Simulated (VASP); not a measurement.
# HgSe (F-43m) in VASP: notebook, part 2 of 2

VASP 6.6.1.

**4. Single point, BLYP**

This run uses another cell than the first one, of 33.04 Å³/atom, 1.124 times its volume.

File INCAR:

```
PREC = Accurate
ENCUT = 520
EDIFF = 1E-6
ISMEAR = -1
SIGMA = 0.05
LREAL = F
LASPH = T
NELM = 100
ALGO = Fast
ISIF = 2
LWAVE = F
LCHARG = F
GGA = B5
ALDAX = 1.0
AGGAX = 1.0
AGGAC = 1.0
ALDAC = 0.0
NBANDS = 16
```

File KPOINTS:

```
Automatic mesh
0
Gamma
  8 8 8
```

File POSCAR:

```
HgSe
1.0
    0.0000000000      3.2088140505      3.2088140505
    3.2088140505      0.0000000000      3.2088140505
    3.2088140505      3.2088140505      0.0000000000
Hg Se
1 1
Direct
    0.0000000000      0.0000000000      0.0000000000
    0.7500000000      0.7500000000      0.7500000000
```

Potentials or basis: VASP PAW PBE potentials, release 64 (Hg, Se).

Started as:

```sh
$ cat potpaw_PBE.64/Hg/POTCAR potpaw_PBE.64/Se/POTCAR > POTCAR
$ mpirun -np 1 vasp_std > vasp.out
```

OUTCAR:

```text
PREC = Accurate
   ENCUT = 520
   EDIFF = 1E-6
   ISMEAR = -1
   LREAL = F
   LASPH = T
   NELM = 100
   ISIF = 2
   GGA = B5

 ion  position               nearest neighbor table
   1  0.000  0.000  0.000-   2 2.78   2 2.78   2 2.78   2 2.78
   2  0.750  0.750  0.750-   1 2.78   1 2.78   1 2.78   1 2.78

  LATTYP: Found a face centered cubic cell.
 ALAT       =     6.4176281010

  Lattice vectors:

[... 191 lines left out ...]
      3      -5.6297      2.00000
      4      -5.6297      2.00000
      5      -5.1364      2.00000
      6      -5.1364      2.00000
[... 433 lines left out ...]
      3      -5.4361      2.00000
      4      -5.1608      2.00000
      5      -5.1197      2.00000
      6      -4.8671      2.00000
[... 8 lines left out ...]
     15      11.9336      0.00000
     16      12.6792      0.00000

 [... further k-points ...]
[... 5 lines left out ...]
  --------------------------------------------------------------------------------------
  -------------------------------------------------------------------------------------
  Total        0.1088988      0.1088988      0.1088988      0.0000000     -0.0000000      0.0000000
  in kB        2.6404030      2.6404030      2.6404030      0.0000000     -0.0000000      0.0000000
  external PRESSURE =       2.6404030 kB  Pullay stress =       0.0000000 kB

 VOLUME and BASIS-vectors are now :
 -----------------------------------------------------------------------------
  energy-cutoff  :      520.00
  volume of cell :       66.08
      direct lattice vectors                 reciprocal lattice vectors
     0.000000000  3.208814051  3.208814051    -0.155820809  0.155820809  0.155820809
     3.208814051  0.000000000  3.208814051     0.155820809 -0.155820809  0.155820809
     3.208814051  3.208814051  0.000000000     0.155820809  0.155820809 -0.155820809

 POSITION                                       TOTAL-FORCE (eV/Angst)
 -----------------------------------------------------------------------------------
      0.00000      0.00000      0.00000        -0.000000      0.000000      0.000000
      4.81322      4.81322      4.81322         0.000000     -0.000000     -0.000000
 -----------------------------------------------------------------------------------
    total drift:                               -0.000000     -0.000000      0.000000

  FREE ENERGIE OF THE ION-ELECTRON SYSTEM (eV)
  ---------------------------------------------------
  free  energy   TOTEN  =        -3.1933435664 eV

  energy  without entropy=       -3.1926020442  energy(sigma->0) =       -3.19297281
```

OSZICAR:

```text
N       E                     dE             d eps       ncg     rms          rms(c)
DAV:   1     0.109537252622E+03    0.10954E+03   -0.81135E+03   936   0.969E+02
DAV:   2     0.719082321292E+00   -0.10882E+03   -0.10134E+03  1056   0.232E+02
DAV:   3    -0.358744171921E+01   -0.43065E+01   -0.42912E+01  1152   0.473E+01
DAV:   4    -0.360694495260E+01   -0.19503E-01   -0.19502E-01  1152   0.332E+00
DAV:   5    -0.360706296254E+01   -0.11801E-03   -0.11801E-03  1168   0.232E-01    0.489E+00
RMM:   6    -0.320222717973E+01    0.40484E+00   -0.70028E-01   931   0.547E+00    0.419E+00
RMM:   7    -0.319472078288E+01    0.75064E-02   -0.68644E-02   985   0.141E+00    0.196E+00
RMM:   8    -0.319326432253E+01    0.14565E-02   -0.41038E-03  1034   0.612E-01    0.489E-01
RMM:   9    -0.319331888531E+01   -0.54563E-04   -0.99323E-04  1051   0.257E-01    0.827E-02
RMM:  10    -0.319333675449E+01   -0.17869E-04   -0.68400E-05  1074   0.644E-02    0.563E-02
RMM:  11    -0.319334326918E+01   -0.65147E-05   -0.20883E-05  1054   0.459E-02    0.493E-03
RMM:  12    -0.319334356645E+01   -0.29727E-06   -0.21966E-06   894   0.121E-02
   1 F= -.31933436E+01 E0= -.31929728E+01  d E =-.741522E-03
```

Wall time 67 s (1 thread of AMD EPYC 7R43 (Zen 3), shared host); peak memory 0.18 GiB.

What came out:

```yaml
Free_energy: -3.1933 eV
Pressure: 0.3 GPa
Band_gap_on_the_k_mesh: none (metal or under the smearing width)
```

Caveat: the PAW data sets were made with another functional, which shifts forces and pressure a little. The run has no spin-orbit coupling, so splittings on Hg are missing.

**5. Relaxation of cell and atoms, BLYP**

This run uses another cell than the first one, of 28.07 Å³/atom, 0.955 times its volume.

File INCAR:

```
SYSTEM = HgSe
PREC = Accurate
ENCUT = 600
EDIFF = 1E-7
ISMEAR = -1
SIGMA = 0.05
LREAL = .FALSE.
LASPH = .TRUE.
NELM = 100
ALGO = Fast
ISIF = 3
LWAVE = .FALSE.
LCHARG = .FALSE.
GGA = B5
ALDAX = 1.0
AGGAX = 1.0
AGGAC = 1.0
ALDAC = 0.0
IBRION = 2
NSW = 60
EDIFFG = -0.01
```

File KPOINTS:

```
regular mesh
0
G
  8 8 8
  0 0 0
```

File POSCAR:

```
HgSe
1.0
    0.0000000000      3.0390000000      3.0390000000
    3.0390000000      0.0000000000      3.0390000000
    3.0390000000      3.0390000000      0.0000000000
Hg Se
1 1
Direct
    0.0000000000      0.0000000000      0.0000000000
    0.7500000000      0.7500000000      0.7500000000
```

Started as:

```sh
$ cat potpaw_PBE.64/Hg/POTCAR potpaw_PBE.64/Se/POTCAR > POTCAR
$ mpirun -np 1 vasp_std > vasp.out
```

Run time: 4.2 min. Hardware: 1 thread of AMD EPYC 7R43 (Zen 3), shared host; peak memory 0.2 GiB.

It converged, with:

```
Free energy                            : -3.1921 eV
Relaxed volume                         : 33.28 Å³/atom
Relaxed cell                           : a = 4.549 Å, b = 4.549 Å, c = 4.549 Å, α = 60.00°, β = 60.00°, γ = 60.00°
Space group after relaxing (to 0.05 Å) : F-43m (No. 216)
Energy gained by relaxing              : 123.5 meV/atom
Ionic steps                            : 5
Pressure after relaxing                : 0.0 GPa
Band gap on the k mesh                 : none (metal or under the smearing width)
```

The path:
| step | energy change (eV) | largest force (eV/Å) | pressure (GPa) | volume (Å³) |
| --- | --- | --- | --- | --- |
| 1 | 0.0000 | 0.0000 | 8.99 | 56.13 |
| 2 | -0.2309 | 0.0000 | -1.48 | 69.93 |
| 3 | -0.2470 | 0.0000 | 0.07 | 66.45 |
| 4 | -0.2470 | 0.0000 | -0.05 | 66.66 |
| 5 | -0.2470 | 0.0000 | 0.01 | 66.56 |

Final structure:
```yaml
crystal:
  lattice:
    - [0.00000, 3.21660, 3.21660]
    - [3.21660, 0.00000, 3.21660]
    - [3.21660, 3.21660, 0.00000]
  atoms:
    - { symbol: Hg, position: [0.00000, 0.00000, 0.00000] }
    - { symbol: Se, position: [0.75000, 0.75000, 0.75000] }
```

Levels at points of the mesh, in eV from the Fermi level:
| k point | band 5 | band 6 | band 7 | band 8 | band 9 | band 10 | band 11 | band 12 | band 13 |
| --- | --- | --- | --- | --- | --- | --- | --- | --- | --- |
| (0.00, 0.00, 0.00) | -5.91 | -5.91 | -1.28 | -0.08 | -0.08 | -0.08 | 5.58 | 5.58 | 5.58 |
| (0.50, 0.00, 0.00) | -5.88 | -5.71 | -4.52 | -0.76 | -0.76 | 0.96 | 6.22 | 6.22 | 6.49 |
| (0.50, 0.50, 0.00) | -5.84 | -5.68 | -4.40 | -1.72 | -1.72 | 2.45 | 3.32 | 8.10 | 8.91 |

Caveat: the volume moved by over 15 % at a fixed basis, so the end points are rough; the PAW data sets were made with another functional, which shifts forces and pressure a little; the volume moved by +19 % from the deposited cell, more than functionals usually miss. Spin-orbit coupling is left out, which matters for the levels of Hg.

**6. Overview**

```tsv
task	level	cell	cutoff (eV)	gap on the mesh (eV)	pressure (GPa)	relaxed volume (Å³/atom)
single point	PBE+D3(BJ)	F-43m, 29.4 Å³/atom	520	none	0.2	-
relaxation of cell and atoms	PBE+D3(BJ)	relaxed	600	none	0.0	29.55
single point	BLYP	F-43m, 33.04 Å³/atom	520	none	0.3	-
relaxation of cell and atoms	BLYP	relaxed	600	none	0.0	33.28
```

Alike in all rows: potentials or basis VASP PAW PBE potentials, release 64 (Hg, Se); no spin polarisation; k mesh 8 × 8 × 8; smearing fermi-dirac 0.05 eV.

Caveats: pairwise dispersion overbinds metals, which lowers pressure and volume (some runs); the PAW data sets were made with another functional, which shifts forces and pressure a little (some runs); the volume moved by over 15 % at a fixed basis, so the end points are rough (some runs); the volume moved by +19 % from the deposited cell, more than functionals usually miss (some runs).

Total energies depend on the potentials used, so only differences within one code and one set of settings carry meaning.
